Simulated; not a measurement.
**LiCNO: moving N off its site**

LiCNO, R3m, a = 3.288 Å, c = 14.286 Å (as given, not relaxed at this level: -6.1 GPa, forces to 0.95 eV/Å). The structure is a Materials Project entry; whether it is the stable form wasn't checked. The program: LDA, PAW, 420 eV, Γ-centred 9×9×9 mesh on 4 atoms, Gaussian smearing 0.05 eV; no spin polarisation.

```
CELL_PARAMETERS angstrom
1.64399 0.94916 4.76205
-1.64399 0.94916 4.76205
0.00000 -1.89831 4.76205
ATOMIC_POSITIONS crystal
Li 0.00526 0.00526 0.00526
C 0.49746 0.49746 0.49746
N 0.41396 0.41396 0.41396
O 0.58332 0.58332 0.58332
```

Atom 3 (N) moves by x along the unit vector (0.000, 0.000, 1.000), with its periodic images; all else is held. y is the free energy of the cell over the start, F the force along the path summed over the moved atoms.

```
 x (Å) y (meV) F (eV/Å)
-0.200   1329.4     10.25
-0.150    843.3      9.10
-0.100    431.3      7.25
-0.050    133.1      4.51
 0.000      0.0      0.60
 0.050     98.2     -4.81
 0.100        ?         ?
 0.150   1357.3    -22.08
 0.175   1984.3    -28.23
 0.200   2777.1    -35.36
```

Q: Fit y = c1 x + c2 x² + c3 x³ to the energies of the other rows, give the force constant, and predict energy and force of the missing row.

A: Least squares on the rows shown. y = −565.61 x + 50530 x² + 103600 x³. The force constant is 2 c2 = 101 eV/Å², for the cell as given, at -6.1 GPa (for all images moving together, not for a lone atom). The force −dy/dx at the missing row is -12.65 eV/Å (computed -12.17). With a term in x⁴ added, the coefficient of x² becomes 45676, 10 % less, which shows how far this figure hangs on the form. At x = 0.100 the fit asked for gives 552.3 meV. The run gave 513.4 meV, so the fit is 38.9 meV too high, within twice the rms miss on the fitted rows (28.1 meV).

Cost: 10 of the runs behind this (LDA single point; inputs of 4 atoms) took 5.1 to 5.6 s of wall time each (median 5.3 s), on one thread (processor not recorded). The program was a development build.
